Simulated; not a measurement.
# HgS (F-43m): a series of runs

Aim: see how the results for HgS move with the level of theory and the settings. Levels: PBEsol, revPBE+D4. Tasks: relaxation of cell and atoms.

Program: an electronic-structure code. These are calculated values, not measurements. Logs are shortened: lines on timing, memory, paths and dates and some standing lists are left out, and cuts for length are marked.

### Step 1. The crystal as given

It takes space group F-43m (No. 216, cubic). Conventional cell: a = 5.852 Å, b = 5.852 Å, c = 5.852 Å, α = 90.00°, β = 90.00°, γ = 90.00°. Hg (site symmetry -43m) has 4 S at 2.53 Å as nearest neighbours. S (site symmetry -43m) is surrounded by 4 Hg at 2.53 Å.

Measurements of this composition are mostly on another form, of space group No. 152.

### Step 2. Relaxation of cell and atoms, PBEsol

Contents of input.yaml:

```yaml
crystal:
  lattice:
    - [0.0, 2.92585, 2.92585]
    - [2.92585, 0.0, 2.92585]
    - [2.92585, 2.92585, 0.0]
  atoms:
    - { symbol: Hg, position: [0.0, 0.0, 0.0] }
    - { symbol: S, position: [0.75, 0.75, 0.75] }
kpoints:
  mp_grid: { grid: [8, 8, 8] }
scf:
  occupations: { method: fermi_dirac, width: 0.05 }
hamiltonian:
  xc: pbesol
  pseudopotentials: { kind: all_electron, lapw: { basis_error: 0.001 } }
output:
  forces: true
  stress: true
relax:
  f_tol: 0.005
  max_steps: 60
  cell: {}
```

Potentials or basis: all-electron LAPW, scalar-relativistic.

Launch:

```
> dft run input.yaml --threads 1 --pin off --max-ram 3072MiB --backend cpu --events-out ev --progress --plain --runs-dir out
```

Output:

```text
Warning: RAYON_NUM_THREADS=1 ignored (pool sized by the plan → 1); use --threads N
The last accepted step is kept in <dir> (removed where the run ends without a failure and the disk answers)
LAPW: plane waves up to 8.373 Å⁻¹, error target 1.0e-3 eV per atom; small_component_spin mean_spin; S in spheres of 1.059 Å, 14 of its electrons in bands, Dirac shells []; Hg in spheres of 1.399 Å, 44 of its electrons in bands, Dirac shells [] (how accurate: hamiltonian.pseudopotentials.lapw.basis_error, Limitations)
Engine: dft, aarch64-unknown-linux-gnu
Pseudopotentials: kind: all_electron
Pseudopotential: Hg, LAPW, valence charge 44, lapw/all_electron/scalar/gaussian/Hg, Koelling and Harmon's equation, gaussian nucleus
Pseudopotential: S, LAPW, valence charge 14, lapw/all_electron/scalar/gaussian/S, Koelling and Harmon's equation, gaussian nucleus
Functional definition: PBEsol
  exchange = pbesol_x
  correlation = pbesol_c
Crystal: 2 atoms, lattice volume = 50.094 Å³
Basis set: ecut = 267.1022714508079 eV, 531 PW (Γ), exchange–correlation at level 2
Bands: 35, of which v1, the nominal top of the filled ones, is band 29 counted from 1 (28 counted from 0)
Symmetry: 24 space group operations
Space group: F-43m (ITA 216), of the structure as read, at distance tolerance 3.7e-5 Å
k-points: 29 of 512 (time reversal used)
Non-local potential: Hg, projectors of the file, none
Non-local potential: S, projectors of the file, none
Initial density: superposition of atomic densities (chi_scale 0.1, normalization cell, long waves kept (reshape's long-wave potential 0.00 eV rms))
Initial wavefunctions: plane waves of lowest kinetic energy (no species holds an atomic orbital)
Functional: x = pbesol(κ = 0.804, μ = 0.12345679012345678), c = pbesol(β = 0.046)
iter 1 solved again at ethr=1.80e-3 eV; its pass at ethr=1.00e-1 eV (dr2=1.04e0 eV) is discarded
SCF iter   1: F=—  HF=-544530.749448 eV  |F-HF|=—  |Δ(HF+E_count)|=         —  Δρ=3.29e-2  dr2=1.04e0  ethr=1.80e-3  ⟨swp⟩=2.1  Hψ=6338  notcnv=0
preconditioner: auto → none  [insulator: Δε(μ)=0.844 eV  Ē_g=12.676 eV  σ=0.050 eV  W_gap=0.77  n_scr=14 (ndim 8)  ℏωp=22.3 eV  f_vac=0.296  D(μ)=0.07/eV (n_scr^D=0)  ε∞_Penn≈4.1]
iter 2 solved again at ethr=1.36e-4 eV; its pass at ethr=1.80e-3 eV (dr2=7.89e-2 eV) is discarded
SCF iter   2: F=—  HF=-544530.391625 eV  |F-HF|=—  |Δ(HF+E_count)|=   3.58e-1  Δρ=1.18e-2  dr2=7.89e-2  ethr=1.36e-4  ⟨swp⟩=2.0  Hψ=5155  notcnv=0
SCF iter   3: F=—  HF=-544530.317769 eV  |F-HF|=—  |Δ(HF+E_count)|=   7.39e-2  Δρ=5.15e-3  dr2=9.58e-3  ethr=1.36e-4  ⟨swp⟩=3.0  Hψ=3084  notcnv=0
SCF iter   4: F=—  HF=-544530.315389 eV  |F-HF|=—  |Δ(HF+E_count)|=         —  Δρ=9.95e-4  dr2=3.81e-4  ethr=1.65e-5  ⟨swp⟩=2.0  Hψ=2843  notcnv=0
the basis was enlarged: its passes take 99.7 KiB over the memory plan, 1 of 1 planned eigensolver slots
SCF iter   5: F=—  HF=-544530.314987 eV  |F-HF|=—  |Δ(HF+E_count)|=   4.02e-4  Δρ=1.67e-4  dr2=7.27e-6  ethr=6.57e-7  ⟨swp⟩=2.0  Hψ=2844  notcnv=0
SCF iter   6: F=—  HF=-544530.314989 eV  |F-HF|=—  |Δ(HF+E_count)|=   1.95e-6  Δρ=2.58e-5  dr2=2.61e-7  ethr=1.25e-8  ⟨swp⟩=3.0  Hψ=2902  notcnv=0
SCF iter   7: F=-544530.314989 eV  HF=-544530.314989 eV  |F-HF|=2.49e-8  |Δ(HF+E_count)|=   1.05e-7  Δρ=6.47e-6  dr2=1.39e-8  ethr=4.50e-10  ⟨swp⟩=3.0  Hψ=2973  notcnv=0
SCF 1 converged in 7 iterations: F = -544530.314989 eV  dr2 = 1.39e-8
relax step   1: F+E_penalty+E_count = -544530.31498921 eV  Δ(F+E_penalty+E_count) = +0.000e0 eV  max|allowed force component| = 2.128e-16 eV/Å  Δτ_max = 0.0000 Å  P = +0.801 GPa  Ω = 50.094 Å³  (7 SCF iters, accepted)
Crystal: 2 atoms, lattice volume = 50.760 Å³
Basis set: ecut = 264.7609534491978 eV, 531 PW (Γ), exchange–correlation at level 2
Initial density: handed on by an earlier stage of this run
Initial wavefunctions: those handed on with the density
iter 1 solved again at ethr=1.52e-8 eV; its pass at ethr=1.00e-1 eV (dr2=8.81e-6 eV) is discarded
SCF iter   1: F=—  HF=-544530.316589 eV  |F-HF|=—  |Δ(HF+E_count)|=         —  Δρ=9.89e-5  dr2=7.72e-6  ethr=1.52e-8  ⟨swp⟩=4.6  Hψ=5393  notcnv=0
preconditioner: auto → none  [insulator: Δε(μ)=0.729 eV  Ē_g=13.044 eV  σ=0.050 eV  W_gap=0.76  n_scr=14 (ndim 8)  ℏωp=22.1 eV  f_vac=0.301  D(μ)=0.06/eV (n_scr^D=0)  ε∞_Penn≈3.9]
SCF iter   2: F=—  HF=-544530.316587 eV  |F-HF|=—  |Δ(HF+E_count)|=   1.58e-6  Δρ=4.21e-5  dr2=1.39e-6  ethr=1.33e-8  ⟨swp⟩=2.1  Hψ=2846  notcnv=0
SCF iter   3: F=—  HF=-544530.316587 eV  |F-HF|=—  |Δ(HF+E_count)|=   1.85e-7  Δρ=1.42e-5  dr2=1.63e-7  ethr=2.39e-9  ⟨swp⟩=2.5  Hψ=2859  notcnv=0
iter 4 solved again at ethr=7.08e-12 eV; its pass at ethr=2.81e-10 eV (dr2=4.10e-9 eV) is discarded
SCF iter   4: F=-544530.316587 eV  HF=-544530.316587 eV  |F-HF|=1.86e-9  |Δ(HF+E_count)|=   2.93e-8  Δρ=2.96e-6  dr2=4.11e-9  ethr=7.08e-12  ⟨swp⟩=2.0  Hψ=4988  notcnv=0
SCF 2 converged in 4 iterations: F = -544530.316587 eV  dr2 = 4.11e-9
relax step   2: F+E_penalty+E_count = -544530.31658744 eV  Δ(F+E_penalty+E_count) = -1.598e-3 eV  max|allowed force component| = 2.128e-16 eV/Å  Δτ_max = 0.0000 Å  P = -0.021 GPa  Ω = 50.760 Å³  (4 SCF iters, accepted)
iter 1 solved again at ethr=7.12e-12 eV; its pass at ethr=1.00e-1 eV (dr2=4.13e-9 eV) is discarded
SCF iter   1: F=—  HF=-544530.316587 eV  |F-HF|=—  |Δ(HF+E_count)|=         —  Δρ=2.97e-6  dr2=4.10e-9  ethr=8.76e-12 (applied; sched 7.12e-12)  ⟨swp⟩=5.4  Hψ=5130  notcnv=0
SCF iter   2: F=-544530.316587 eV  HF=-544530.316587 eV  |F-HF|=8.15e-10  |Δ(HF+E_count)|=   3.90e-8  Δρ=1.65e-6  dr2=1.43e-9  ethr=7.65e-12 (applied; sched 7.08e-12)  ⟨swp⟩=3.0  Hψ=2927  notcnv=0
SCF 3 converged in 2 iterations: F = -544530.316587 eV  dr2 = 1.43e-9
relax step   3: F+E_penalty+E_count = -544530.31658714 eV  Δ(F+E_penalty+E_count) = +2.958e-7 eV  max|allowed force component| = 1.850e-16 eV/Å  Δτ_max = 0.0000 Å  P = -0.021 GPa  Ω = 50.760 Å³  stress off target by 2.08e-2 GPa  SCF on the basis re-selected at this cell (its energy is not comparable with the rows above)  (2 SCF iters)
basis re-selected at this cell: Δ(F+E_penalty+E_count) = +2.958e-7 eV, ΔP = +0.000 GPa vs the last step (what re-selecting the basis moved, after the strain that the cell walked since its last selection, with what the two solves' SCF thresholds leave and, on support functions, any second-order correction that the steps lacked; it is no measure of the basis error at this ecutwfc). This SCF's stress stands 2.08e-2 GPa from its target on what of the cell is left free (relax.cell.stress_tol is 5.00e-2 GPa) and its largest allowed force component is 1.85e-16 eV/Å (relax.f_tol is 5.00e-3 eV/Å): within both
SCF converged after 2 iterations
Free energy (F): -544530.316587 eV
Harris-Foulkes:  -544530.316587 eV  (|F-HF|=8.15e-10)
Internal energy: -544530.315964 eV  (E = F + TS)
E sigma→0 (E₀):  -544530.316276 eV
Entropy (-TS):   -0.000623 eV (-0.312 meV/atom)
Fermi energy:    9.850317 eV
--- Per-component energies (eV) ---
  E_band       = -6184.894295
  E_kinetic    = 621394.845576
  E_xc         = -10668.915257
  E_electrostatic = -1155256.246282  (all electrons and nuclei)
  E_smearing   = -0.000623  (= −TS)
  E_closure    = 0.000000  (closes the sum)
  E_atoms      = -544525.023000  (free atoms, spherical and without spin; not in F)
  Σ components = -544530.316587   (vs F -544530.316587, Δ=0.00e0)
  Basis errors (estimates in eV, not in F): energy 4.4e-4 per atom: plane waves 4.0e-4 (2.4e-4 summed), levels above the bands 8.9e-92, relativity 2.7e-8, radial functions 3.5e-5, core shells 1.6e-8; eigenvalues (radial functions only) 6.3e-7; not estimated: angular momenta, meshes, grids; target (lapw.basis_error) 1.0e-3; muffin-tin radii S 1.064 Å, Hg 1.405 Å
--- Forces (eV/Å), atoms counted from 1 ---
  atom   1  Hg     0.00000000    -0.00000000     0.00000000
  atom   2  S     -0.00000000     0.00000000     0.00000000
  max |Σ_I F_I| component: 3.70e-17 eV/Å
--- Stress (GPa, compression-positive) ---
       -0.020812      -0.000000      -0.000000
       -0.000000      -0.020812      -0.000000
       -0.000000      -0.000000      -0.020812
  P = ⅓ Tr σ = -0.0208 GPa (-0.208 kbar)
--- Relaxed structure (2 steps of the walk, 2 accepted, 1 SCFs on fresh bases) ---
  F+E_penalty+E_count = -544530.31658714 eV   max|allowed force component| = 1.850e-16 eV/Å   (the final SCF, on the basis selected at the relaxed cell)
  cell:  # Å, volume = 50.7600 Å³
    - [-8.662132455922502e-34, 2.938758374784456, 2.938758374784456]
    - [2.938758374784456, -5.09537203289559e-34, 2.938758374784456]
    - [2.938758374784456, 2.938758374784456, -1.0700281269080738e-33]
  atoms:
    - { symbol: Hg, position: [-5.553953177971291e-34, 5.499099319423426e-34, 5.032841521766578e-34] }
    - { symbol: S, position: [0.75, 0.75, 0.75] }
```

Wall time 33 s (1 thread of Arm Neoverse V1, shared host); peak memory 0.3 GiB.

Results:

* Free energy: -544530.3166 eV
* Relaxed volume: 25.38 Å³/atom
* Relaxed cell: a = 4.156 Å, b = 4.156 Å, c = 4.156 Å, α = 60.00°, β = 60.00°, γ = 60.00°
* Space group after relaxing (to 0.05 Å): F-43m (No. 216)
* Energy gained by relaxing: 0.8 meV/atom
* Ionic steps: 3
* Pressure after relaxing: 0.0 GPa

Step by step:
| step | energy change (eV) | largest force (eV/Å) | volume (Å³) |
| --- | --- | --- | --- |
| 1 | 0.0000 | 0.0000 | 50.09 |
| 2 | -0.0016 | 0.0000 | 50.76 |
| 3 | -0.0016 | 0.0000 | 50.76 |

Final structure:
```
CELL_PARAMETERS angstrom
0.00000 2.93876 2.93876
2.93876 0.00000 2.93876
2.93876 2.93876 0.00000
ATOMIC_POSITIONS crystal
Hg 0.00000 0.00000 0.00000
S 0.75000 0.75000 0.75000
```

Spin-orbit coupling is left out, which matters for the levels of Hg. Zero-point motion and thermal expansion aren't in these numbers.

### Step 3. Relaxation of cell and atoms, revPBE+D4

input.yaml: that of step 2 with these lines changed.

```diff
@@ -13,3 +13,4 @@
 hamiltonian:
-  xc: pbesol
+  xc: revpbe
+  dispersion: d4
   pseudopotentials: { kind: all_electron, lapw: { basis_error: 0.001 } }
```

Potentials or basis: all-electron LAPW, scalar-relativistic.

Launch:

```
> dft run input.yaml --threads 1 --pin off --max-ram 3072MiB --backend cpu --events-out ev --progress --plain --runs-dir out
```

Output:

```text
Warning: RAYON_NUM_THREADS=1 ignored (pool sized by the plan → 1); use --threads N
[... 1 set-up line as earlier in the session ...]
LAPW: plane waves up to 8.369 Å⁻¹, error target 1.0e-3 eV per atom; small_component_spin mean_spin; S in spheres of 1.058 Å, 14 of its electrons in bands, Dirac shells []; Hg in spheres of 1.399 Å, 44 of its electrons in bands, Dirac shells [] (how accurate: hamiltonian.pseudopotentials.lapw.basis_error, Limitations)
[... 4 set-up lines as earlier in the session ...]
Functional definition: revPBE
  parameter kappa = 1.245
  parameter beta = 0.06672455060314922
  exchange = pbe_x(kappa = kappa, mu = beta*pi^2/3)
  correlation = pbe_c(beta = beta)
Crystal: 2 atoms, lattice volume = 50.094 Å³
Basis set: ecut = 266.8382917136411 eV, 531 PW (Γ), exchange–correlation at level 2
Bands: 35, of which v1, the nominal top of the filled ones, is band 29 counted from 1 (28 counted from 0)
[... 2 set-up lines as earlier in the session ...]
k-points: 29 of 512 (time reversal used)
[... 4 set-up lines as earlier in the session ...]
Functional: x = revpbe(κ = 1.245, μ = 0.2195149727645171), c = pbe(β = 0.06672455060314922)
iter 1 solved again at ethr=2.12e-3 eV; its pass at ethr=1.00e-1 eV (dr2=1.23e0 eV) is discarded
SCF iter   1: F=—  HF=-544707.245483 eV  |F-HF|=—  |Δ(HF+E_count)|=         —  Δρ=3.52e-2  dr2=1.23e0  ethr=2.12e-3  ⟨swp⟩=2.0  Hψ=6349  notcnv=0
preconditioner: auto → none  [insulator: Δε(μ)=0.968 eV  Ē_g=12.838 eV  σ=0.050 eV  W_gap=0.74  n_scr=14 (ndim 8)  ℏωp=22.3 eV  f_vac=0.296  D(μ)=0.07/eV (n_scr^D=0)  ε∞_Penn≈4.0]
iter 2 solved again at ethr=1.34e-4 eV; its pass at ethr=2.12e-3 eV (dr2=7.75e-2 eV) is discarded
SCF iter   2: F=—  HF=-544706.853220 eV  |F-HF|=—  |Δ(HF+E_count)|=   3.92e-1  Δρ=1.19e-2  dr2=7.74e-2  ethr=1.34e-4  ⟨swp⟩=2.0  Hψ=5161  notcnv=0
SCF iter   3: F=—  HF=-544706.784498 eV  |F-HF|=—  |Δ(HF+E_count)|=   6.87e-2  Δρ=5.25e-3  dr2=1.02e-2  ethr=1.34e-4  ⟨swp⟩=3.0  Hψ=3091  notcnv=0
SCF iter   4: F=—  HF=-544706.785565 eV  |F-HF|=—  |Δ(HF+E_count)|=         —  Δρ=1.21e-3  dr2=5.50e-4  ethr=1.75e-5  ⟨swp⟩=2.0  Hψ=2930  notcnv=0
the basis was enlarged: its passes take 140.6 KiB over the memory plan, 1 of 1 planned eigensolver slots
SCF iter   5: F=—  HF=-544706.785388 eV  |F-HF|=—  |Δ(HF+E_count)|=   1.77e-4  Δρ=1.99e-4  dr2=1.31e-5  ethr=9.49e-7  ⟨swp⟩=3.0  Hψ=2919  notcnv=0
SCF iter   6: F=—  HF=-544706.785418 eV  |F-HF|=—  |Δ(HF+E_count)|=   3.01e-5  Δρ=3.26e-5  dr2=5.70e-7  ethr=2.26e-8  ⟨swp⟩=3.0  Hψ=3072  notcnv=0
SCF iter   7: F=-544706.785420 eV  HF=-544706.785420 eV  |F-HF|=1.17e-7  |Δ(HF+E_count)|=   1.85e-6  Δρ=8.36e-6  dr2=2.94e-8  ethr=9.84e-10  ⟨swp⟩=3.0  Hψ=3089  notcnv=0
SCF 1 converged in 7 iterations: F = -544706.785420 eV  dr2 = 2.94e-8
relax step   1: F+E_penalty+E_count = -544706.78542005 eV  Δ(F+E_penalty+E_count) = +0.000e0 eV  max|allowed force component| = 2.035e-16 eV/Å  Δτ_max = 0.0000 Å  P = +1.782 GPa  Ω = 50.094 Å³  (7 SCF iters, accepted)
Crystal: 2 atoms, lattice volume = 51.584 Å³
Basis set: ecut = 261.67369689768367 eV, 531 PW (Γ), exchange–correlation at level 2
[... 2 set-up lines as earlier in the session ...]
iter 1 solved again at ethr=6.70e-8 eV; its pass at ethr=1.00e-1 eV (dr2=3.89e-5 eV) is discarded
SCF iter   1: F=—  HF=-544706.793637 eV  |F-HF|=—  |Δ(HF+E_count)|=         —  Δρ=2.00e-4  dr2=3.63e-5  ethr=6.70e-8  ⟨swp⟩=4.4  Hψ=5384  notcnv=0
preconditioner: auto → none  [insulator: Δε(μ)=0.833 eV  Ē_g=13.127 eV  σ=0.050 eV  W_gap=0.77  n_scr=14 (ndim 8)  ℏωp=21.9 eV  f_vac=0.309  D(μ)=0.07/eV (n_scr^D=0)  ε∞_Penn≈3.8]
SCF iter   2: F=—  HF=-544706.793639 eV  |F-HF|=—  |Δ(HF+E_count)|=   2.01e-6  Δρ=9.25e-5  dr2=6.04e-6  ethr=6.26e-8  ⟨swp⟩=2.1  Hψ=2847  notcnv=0
SCF iter   3: F=—  HF=-544706.793644 eV  |F-HF|=—  |Δ(HF+E_count)|=   5.44e-6  Δρ=4.39e-5  dr2=1.95e-6  ethr=1.04e-8  ⟨swp⟩=3.0  Hψ=2980  notcnv=0
iter 4 solved again at ethr=8.76e-11 eV; its pass at ethr=3.37e-9 eV (dr2=5.08e-8 eV) is discarded
SCF iter   4: F=-544706.793644 eV  HF=-544706.793643 eV  |F-HF|=1.11e-7  |Δ(HF+E_count)|=   8.27e-7  Δρ=1.00e-5  dr2=5.08e-8  ethr=8.76e-11  ⟨swp⟩=2.0  Hψ=4972  notcnv=0
SCF 2 converged in 4 iterations: F = -544706.793644 eV  dr2 = 5.08e-8
relax step   2: F+E_penalty+E_count = -544706.79364353 eV  Δ(F+E_penalty+E_count) = -8.223e-3 eV  max|allowed force component| = 1.758e-16 eV/Å  Δτ_max = 0.0000 Å  P = +0.036 GPa  Ω = 51.584 Å³  (4 SCF iters, accepted)
iter 1 solved again at ethr=8.77e-11 eV; its pass at ethr=1.00e-1 eV (dr2=5.08e-8 eV) is discarded
SCF iter   1: F=—  HF=-544706.793644 eV  |F-HF|=—  |Δ(HF+E_count)|=         —  Δρ=1.00e-5  dr2=5.09e-8  ethr=8.77e-11  ⟨swp⟩=5.8  Hψ=5122  notcnv=0
preconditioner: auto → none  [insulator: Δε(μ)=0.832 eV  Ē_g=13.128 eV  σ=0.050 eV  W_gap=0.77  n_scr=14 (ndim 8)  ℏωp=21.9 eV  f_vac=0.309  D(μ)=0.07/eV (n_scr^D=0)  ε∞_Penn≈3.8]
SCF iter   2: F=-544706.793644 eV  HF=-544706.793644 eV  |F-HF|=4.53e-8  |Δ(HF+E_count)|=   2.03e-7  Δρ=5.23e-6  dr2=1.47e-8  ethr=8.77e-11  ⟨swp⟩=3.0  Hψ=2986  notcnv=0
SCF 3 converged in 2 iterations: F = -544706.793644 eV  dr2 = 1.47e-8
relax step   3: F+E_penalty+E_count = -544706.79364420 eV  Δ(F+E_penalty+E_count) = -6.664e-7 eV  max|allowed force component| = 1.573e-16 eV/Å  Δτ_max = 0.0000 Å  P = +0.036 GPa  Ω = 51.584 Å³  stress off target by 3.60e-2 GPa  SCF on the basis re-selected at this cell (its energy is not comparable with the rows above)  (2 SCF iters)
basis re-selected at this cell: Δ(F+E_penalty+E_count) = -6.664e-7 eV, ΔP = -0.000 GPa vs the last step (what re-selecting the basis moved, after the strain that the cell walked since its last selection, with what the two solves' SCF thresholds leave and, on support functions, any second-order correction that the steps lacked; it is no measure of the basis error at this ecutwfc). This SCF's stress stands 3.60e-2 GPa from its target on what of the cell is left free (relax.cell.stress_tol is 5.00e-2 GPa) and its largest allowed force component is 1.57e-16 eV/Å (relax.f_tol is 5.00e-3 eV/Å): within both
SCF converged after 2 iterations
Free energy (F): -544706.793644 eV
Harris-Foulkes:  -544706.793644 eV  (|F-HF|=4.53e-8)
Internal energy: -544706.793000 eV  (E = F + TS)
E sigma→0 (E₀):  -544706.793322 eV
Entropy (-TS):   -0.000644 eV (-0.322 meV/atom)
Fermi energy:    9.761002 eV
--- Per-component energies (eV) ---
  E_band       = -6186.448364
  E_kinetic    = 621664.189562
  E_xc         = -10846.926851
  E_electrostatic = -1155522.950004  (all electrons and nuclei)
  E_disp       = -1.105707  (pairwise vdW)
  E_smearing   = -0.000644  (= −TS)
  E_closure    = 0.000000  (closes the sum)
  E_atoms      = -544701.787871  (free atoms, spherical and without spin; not in F)
  Σ components = -544706.793644   (vs F -544706.793644, Δ=0.00e0)
  Basis errors (estimates in eV, not in F): energy 4.5e-4 per atom: plane waves 4.1e-4 (2.4e-4 summed), levels above the bands 3.7e-93, relativity 4.3e-8, radial functions 3.5e-5, core shells 1.2e-8; eigenvalues (radial functions only) 6.0e-7; not estimated: angular momenta, meshes, grids; target (lapw.basis_error) 1.0e-3; muffin-tin radii S 1.069 Å, Hg 1.413 Å
--- Forces (eV/Å), atoms counted from 1 ---
  atom   1  Hg     0.00000000    -0.00000000     0.00000000
  atom   2  S     -0.00000000     0.00000000    -0.00000000
  max |Σ_I F_I| component: 5.55e-17 eV/Å
--- Stress (GPa, compression-positive) ---
        0.036030      -0.000000      -0.000000
       -0.000000       0.036030      -0.000000
       -0.000000      -0.000000       0.036030
  P = ⅓ Tr σ = 0.0360 GPa (0.360 kbar)
--- Relaxed structure (2 steps of the walk, 2 accepted, 1 SCFs on fresh bases) ---
  F+E_penalty+E_count = -544706.79364420 eV   max|allowed force component| = 1.573e-16 eV/Å   (the final SCF, on the basis selected at the relaxed cell)
  cell:  # Å, volume = 51.5844 Å³
    - [-1.426704169210765e-33, 2.9545823429746525, 2.9545823429746525]
    - [2.9545823429746525, -6.623983642764267e-34, 2.9545823429746525]
    - [2.9545823429746525, 2.9545823429746525, -1.0700281269080738e-33]
  atoms:
    - { symbol: Hg, position: [-6.140203791201595e-34, 6.44190001321485e-34, 6.723026038272657e-34] }
    - { symbol: S, position: [0.7499999999999999, 0.7499999999999999, 0.7499999999999999] }
```

Run time: 33 s. Hardware: 1 thread of Arm Neoverse V1, shared host; peak memory 0.31 GiB.

What came out:

```
Free energy                            : -544706.7936 eV
Relaxed volume                         : 25.79 Å³/atom
Relaxed cell                           : a = 4.178 Å, b = 4.178 Å, c = 4.178 Å, α = 60.00°, β = 60.00°, γ = 60.00°
Space group after relaxing (to 0.05 Å) : F-43m (No. 216)
Energy gained by relaxing              : 4.1 meV/atom
Ionic steps                            : 3
Pressure after relaxing                : 0.0 GPa
```

Step by step:
```csv
step,energy change (eV),largest force (eV/Å),volume (Å³)
1,0.0000,0.0000,50.09
2,-0.0082,0.0000,51.58
3,-0.0082,0.0000,51.58
```

Final structure:
```
CELL_PARAMETERS angstrom
0.00000 2.95458 2.95458
2.95458 0.00000 2.95458
2.95458 2.95458 0.00000
ATOMIC_POSITIONS crystal
Hg 0.00000 0.00000 0.00000
S 0.75000 0.75000 0.75000
```
